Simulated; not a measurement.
Crystal: BaO2.

```
Ba O
1.0
    -1.90080    1.90080    3.38930
     1.90080   -1.90080    3.38930
     1.90080    1.90080   -3.38930
Ba O
1 2
Direct
  0.00000 0.00000 0.00000
  0.60930 0.60930 0.00000
  0.39070 0.39070 0.00000
```

Base run:

| Item | Value |
| --- | --- |
| Program | unnamed code |
| Functional | r2SCAN |
| Potentials or basis | built-in PAW |
| Cutoff | 500 eV (not typed: the program's choice for these potentials) |
| k mesh | 10 × 10 × 10 |
| Occupations | fermi-dirac, width 0.05 eV |
| Spin | no spin polarisation |

Its results: band gap on the k mesh 2.69 eV, direct; pressure 1.1 GPa; largest force 0.129 eV/Å.

**Question.** After a change of settings the same cell gave: band gap on the k mesh 2.38 eV, direct; pressure 5.4 GPa; largest force 0.200 eV/Å. Which change was it?
A. functional from r2SCAN to revPBE; cutoff from 500 eV (not typed: the program's choice for these potentials) to 420 eV (not typed: the program's choice for these potentials)
B. functional from r2SCAN to BLYP; cutoff from 500 eV (not typed: the program's choice for these potentials) to 420 eV (not typed: the program's choice for these potentials)
C. functional from r2SCAN to PBE; cutoff from 500 eV (not typed: the program's choice for these potentials) to 420 eV (not typed: the program's choice for these potentials); occupations from fermi-dirac, width 0.05 eV to gaussian, width 0.03 eV

**Answer.** A.

r2SCAN gives the wider gap, since meta-GGAs in the generalised Kohn-Sham scheme recover part of the derivative discontinuity.

Caveats: spin-orbit coupling is left out, which moves the levels of the heavy elements; the PAW data sets come from PBE, with cores solved anew for the run's functional, which leaves a small shift of forces and pressure.

Wall time of the runs with 3 atoms in the input: PBE single point (3 runs), 3 to 4 s each; BLYP band structure, 6.7 s; revPBE band structure, 8.4 s; r2SCAN band structure, 12 s. They ran on one thread of Intel Xeon at 2.3 GHz. Launch command: `dft run input.yaml --threads 1 --pin off --max-ram 3584MiB --backend cpu --events-out ev --progress --plain --runs-dir out`. This isn't a like-for-like benchmark. The hosts were shared with other jobs. The program was a development build.
